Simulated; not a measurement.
Does relaxation matter for the field gradients of BPO4?

Start: a structure deposited in the COD, taken as it stands.

Space group P3_121 (No. 152); a = 4.4605, c = 9.9000 Å, γ = 120.00°.

| site | Wyckoff | site symmetry | x | y | z |
| --- | --- | --- | --- | --- | --- |
| B | 3a | .2. | 0.4638 | 0.0000 | 0.3333 |
| P | 3b | .2. | 0.4639 | 0.0000 | 0.8333 |
| O7 | 6c | 1 | 0.4052 | 0.2820 | 0.8894 |
| O13 | 6c | 1 | 0.4069 | 0.2715 | 0.3849 |

One atom of each set is listed.

The numbers come from a DFT calculation (PBE, plane waves and PAW, scalar-relativistic, 420 eV cutoff, Γ-centred 5×5×2 k-points, Fermi–Dirac smearing 0.02 eV).

The largest force at the start is 1.0 eV/Å. Relaxing the ions at fixed cell moves them by 0.034 Å at most (atom 12, O) and 0.027 Å rms. End positions:

B (0.4633, 0.0000, 0.3333)
P (0.4625, 0.0000, 0.8333)
O7 (0.4018, 0.2870, 0.8884)
O13 (0.4037, 0.2748, 0.3829)

| site | moved (Å) | first shell before | first shell after | V_zz before (10²¹ V/m²) | η before |
| --- | --- | --- | --- | --- | --- |
| B | 0.002 | 4 O at 1.45–1.47 Å | 4 O at 1.46–1.47 Å | -0.21 | 0.37 |
| P | 0.006 | 4 O at 1.51–1.53 Å | 4 O at 1.53–1.54 Å | 1.47 | 0.95 |
| O7 | 0.034 | 1 B at 1.47 Å, 1 P at 1.51 Å, angle 138° | 1 B at 1.47 Å, 1 P at 1.53 Å, angle 136° | 12.90 | 0.28 |
| O13 | 0.032 | 1 B at 1.45 Å, 1 P at 1.53 Å, angle 139° | 1 B at 1.46 Å, 1 P at 1.54 Å, angle 137° | 13.00 | 0.28 |

**Question.** What are V_zz and η after the relaxation?

**Answer.** 

```
site  V_zz after  η after  change of V_zz
   B        0.11     0.78               –
   P        1.35     0.58           -0.12
  O7       13.18     0.31           +0.28
 O13       13.05     0.33           +0.05
```

The largest change of V_zz along a kept axis is on O7, from 12.90 to 13.18. The whole tensor moves most on O13, by 0.50 along its most changed direction. In per cent, |V_zz| changes by -8 on P, 0 to +2 on O (all sites that start above 0.5). Where |V_zz| stays above 0.1 and the axes keep their order, η moves most on P, from 0.95 to 0.58. On B the largest principal value lies along another axis in the second run, so the two V_zz can't be compared directly.

After: At this cell the PBE pressure is 5 GPa, so with PBE the cell would grow if it were relaxed.

Of two timed runs behind this (inputs of 18 atoms), the shorter needed 42 s of wall time and the longer 1.9 min, on one thread of Arm Neoverse N1. Launch command: `dft run input.yaml --threads 1 --pin off --max-ram 3072MiB --backend cpu --events-out ev --progress --plain --runs-dir out`. The hosts were shared, and the program was a development build.
